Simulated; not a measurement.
**LiPb: a fit and a missing row**

LiPb, Pm-3m, a = 3.576 Å. The structure is a COD entry; whether it is the stable form wasn't checked. The program: PBE, PAW, 420 eV, Γ-centred 12×12×12 mesh on 2 atoms, Gaussian smearing 0.10 eV; no spin polarisation. Symmetry fixes shape and atoms, so the cell is only scaled; pressure is positive in compression.

| V (Å³/atom) | P (GPa) |
| --- | --- |
| 20.123 | 5.40 |
| 20.809 | 3.70 |
| 21.495 | 2.24 |
| 22.181 | 1.01 |
| 22.867 | -0.03 |
| 23.553 | -0.92 |
| 24.239 | -1.68 |
| 25.154 | ? |

Q: Take V0 = 22.867 Å³/atom, count pressures from its P0 = -0.03 GPa, fit the third-order Birch–Murnaghan form to the other rows, and predict the missing pressure.

A: With the Eulerian strain f = ½[(V0/V)^(2/3) − 1] and y = (P − P0)/[3f(1 + 2f)^(5/2)], the form is the line y = B0 + 1.5 B0 (B0′ − 4) f. Rows (f, y): 0.04448, 32.9; 0.03245, 32.7; 0.02106, 32.4; 0.01026, 32.1; -0.00976, 31.9; -0.01905, 31.8. Means f = 0.01324, y = 32.300; Σ(Δf)² = 0.002987, ΣΔfΔy = 0.05315; the slope is their ratio. y = 32.06 + 17.80 f GPa, so B0 = 32.1 GPa and B0′ = 4 + 2 × (17.80)/(3 × 32.06) = 4.37. At V = 25.154, f = -0.03079, y = 31.51 and P = -2.51 GPa. The run gave -2.52 GPa, so the fit is 0.01 GPa too high, within twice the rms miss on the fitted rows (0.006 GPa). The form still works here, 22 % of the fitted range beyond its end.

Spin–orbit coupling is left out, which can shift energies with elements as heavy as these.

Wall-clock times with 2 atoms in the input, where recorded: PBE cell relaxation, 3.5 s on 2 threads of Intel Xeon 6975P-C (Granite Rapids); PBE single point (7 runs), 2.8 to 6.3 s each on one thread of Intel Xeon Platinum 8259CL (Skylake/Cascade Lake). This isn't a like-for-like benchmark. The hosts were shared with other jobs. The program was a development build.
